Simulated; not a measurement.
# CsTh₃F₁₃: field gradients at two levels of theory

Cell: a measured structure from the Crystallography Open Database (COD), ions relaxed with PBE at fixed cell.

Space group Pmc2_1 (No. 26); a = 8.1830, b = 7.5780, c = 8.6244 Å.

| site | Wyckoff | site symmetry | x | y | z |
| --- | --- | --- | --- | --- | --- |
| Cs | 2a | m.. | 0.0000 | 0.6059 | 0.7938 |
| Th3 | 2b | m.. | 0.5000 | 0.3898 | 0.5855 |
| Th5 | 4c | 1 | 0.2484 | 0.1044 | 0.9239 |
| F9 | 2a | m.. | 0.0000 | 0.9432 | 0.9401 |
| F11 | 2b | m.. | 0.5000 | 0.1372 | 0.7666 |
| F13 | 4c | 1 | 0.2462 | 0.3204 | 0.7286 |
| F17 | 4c | 1 | 0.1981 | 0.0465 | 0.1865 |
| F21 | 2b | m.. | 0.5000 | 0.1039 | 0.0504 |
| F23 | 2a | m.. | 0.0000 | 0.2684 | 0.9560 |
| F25 | 4c | 1 | 0.3292 | 0.8095 | 0.9517 |
| F29 | 4c | 1 | 0.6945 | 0.6118 | 0.5416 |
| F33 | 2b | m.. | 0.5000 | 0.4640 | 0.3197 |

One atom of each set is listed.

First run. All values are calculated (DFT, PBE, plane waves and PAW, scalar-relativistic, 420 eV cutoff, Γ-centred 3×3×3 k-points, Fermi–Dirac smearing 0.02 eV), not measured.

| site | V_zz (10²¹ V/m²) | η |
| --- | --- | --- |
| Cs | -9.13 | 0.42 |
| Th3 | -16.99 | 0.21 |
| Th5 | 11.45 | 0.99 |
| F9 | 4.21 | 0.75 |
| F11 | -3.26 | 0.28 |
| F13 | 4.42 | 0.75 |
| F17 | 5.72 | 0.23 |
| F21 | 4.99 | 0.29 |
| F23 | 3.19 | 0.53 |
| F25 | 5.27 | 0.44 |
| F29 | 5.33 | 0.29 |
| F33 | 6.01 | 0.14 |

Second run. The same atoms and settings, except that the functional is r2SCAN and the cutoff is 500 eV.

(1) Given the first result, estimate the second.

## Answers

(1) 

```json
{"site": "Cs", "V_zz": "-9.90", "η": "0.36", "change of V_zz": "-0.77"}
{"site": "Th3", "V_zz": "-17.45", "η": "0.23", "change of V_zz": "-0.46"}
{"site": "Th5", "V_zz": "-11.60", "η": "0.98", "change of V_zz": "–"}
{"site": "F9", "V_zz": "4.20", "η": "0.72", "change of V_zz": "-0.01"}
{"site": "F11", "V_zz": "-3.04", "η": "0.32", "change of V_zz": "+0.22"}
{"site": "F13", "V_zz": "4.35", "η": "0.71", "change of V_zz": "-0.07"}
{"site": "F17", "V_zz": "5.50", "η": "0.23", "change of V_zz": "-0.22"}
{"site": "F21", "V_zz": "4.88", "η": "0.28", "change of V_zz": "-0.11"}
{"site": "F23", "V_zz": "3.13", "η": "0.58", "change of V_zz": "-0.06"}
{"site": "F25", "V_zz": "5.04", "η": "0.46", "change of V_zz": "-0.23"}
{"site": "F29", "V_zz": "5.07", "η": "0.29", "change of V_zz": "-0.26"}
{"site": "F33", "V_zz": "5.76", "η": "0.16", "change of V_zz": "-0.25"}
```

The largest change of V_zz along a kept axis is on Cs, from -9.13 to -9.90. In per cent, |V_zz| changes by +8 on Cs, +3 on Th, -7 to 0 on F (all sites that start above 0.5, bar those whose gradient vanishes or changes sign or whose main axis turns by over 40°). On Th5 the largest principal value lies along another axis in the second run, so the two V_zz can't be compared directly.

Spin–orbit coupling is left out, which shifts gradients on Th by tens of per cent.

Of two timed runs behind this (inputs of 34 atoms), the shorter needed 5.2 min of wall time and the longer 11 min, on one thread of Arm Neoverse V1. Launch command: `dft run input.yaml --threads 1 --pin off --max-ram 3072MiB --backend cpu --events-out ev --progress --plain --runs-dir out`. The hosts were shared with other jobs. The program was a development build.
